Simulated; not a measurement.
Relaxed sheet of ZrS$_{2}$, cell area A = 11.526 Å²:

```yaml
crystal:
  lattice:
    - [3.64816, 0.00000, 0.00000]
    - [-1.82408, 3.15940, 0.00000]
    - [0.00000, 0.00000, 31.84282]
  periodic: [true, true, false]
  atoms:
    - { symbol: S, position: [0.66667, 0.33333, 0.45419] }
    - { symbol: Zr, position: [0.00000, 0.00000, 0.50000] }
    - { symbol: S, position: [0.33333, 0.66667, 0.54581] }
```

All numbers below come from an electronic-structure code, DFT PBE+D3(BJ), scalar-relativistic, plane waves, PAW. Plane waves to 420 eV, a k mesh through Γ of 12×12×1 on the computed 3-atom cell and Gaussian smearing (0.02 eV); no spin polarisation. No periodic images along c.

Under strain along x with y held, atoms relaxed, stress positive in compression; ΔE is the free energy at this smearing, of which the stress is the derivative:

```
strain (%)  σxx (N/m)  σyy (N/m)  ΔE (meV/cell) thickness (Å)
        -2      1.651      0.306          11.65          2.951
        +2     -1.456     -0.263          10.79          2.882
```

Problem. Which in-plane elastic constants follow from the stresses?

Solution. Central differences over Δε = 0.04 give C11 = 77.7 N/m from the stress along the strain and C12 = 14.2 N/m from the stress across it. The sheet is hexagonal, so C22 = C11: Poisson's ratio is C12/C11 = 0.18, Young's modulus (C11² − C12²)/C11 = 75 N/m and the shear modulus (C11 − C12)/2 = 31.7 N/m.

Problem. Do the energies agree?

Solution. The second difference [ΔE(−ε) + ΔE(+ε)]/(A·ε²) = (11.65 + 10.79) meV/(11.526 Å² × 0.0004) × 16.02 N/m per eV/Å² = 78.0 N/m should equal C11 = 77.7 N/m; they differ by 0.4 %, so the two routes agree. The stress in compression and in tension differ in size because of the third-order constants.

Problem. The unstrained thickness between the outer atoms is 2.918 Å. How does it respond?

Solution. d ln t/dε = (2.882 − 2.951)/(2.918 × 0.04) = -0.59: the sheet thins as it is stretched, as its bonds turn towards the plane.

Problem. The gap on the k mesh is 0.896 eV at −2 %, 1.104 eV unstrained and 1.162 eV at +2 %. What is its slope?

Solution. On the stretched side 29 meV a percent, on the compressed side 104 meV a percent. The slopes differ in sign or size, which suggests that different band extrema set the gap on the two sides.

The sheet is fairly soft in plane, clearly softer than MoS₂. Zr(IV) is formally d⁰, so the stiffness comes from polar Zr–S bonds, without the filled metal d band that adds to the bonding in the group 6 disulfides. Stretching is taken up partly by changes in bond angle, but the thinning of -0.59 is less than rigid bonds would require, so the Zr–S bonds also lengthen on average.

The gap widens from compression to tension, but unevenly. Its edges are mainly S 3p and Zr 4d in character, and strain shifts them relative to each other. Strain along one axis also breaks the threefold symmetry, which splits the in-plane S p states at Γ and makes the Zr d valleys at M inequivalent. Either splitting narrows the gap for both signs of strain, so it probably adds to the closing under compression and offsets part of the opening under tension. The gaps alone don't show which band edge dominates, and the absolute values are probably too small, as is usual for a semilocal functional.

Wall time of the runs with 3 atoms in the input, where recorded: PBE+D3(BJ) cell relaxation (2 runs), 31 to 40 s each; PBE+D3(BJ) relaxation (3 runs), 68 to 89 s each. They ran on one thread of various Arm Neoverse and Intel Xeon processors. Launch command: `dft run input.yaml --threads 1 --pin off --max-ram 2560MiB --backend cpu --events-out ev --progress --plain --runs-dir out`. The times give a sense of scale, and aren't a controlled comparison. The hosts were shared, and the program was a development build.
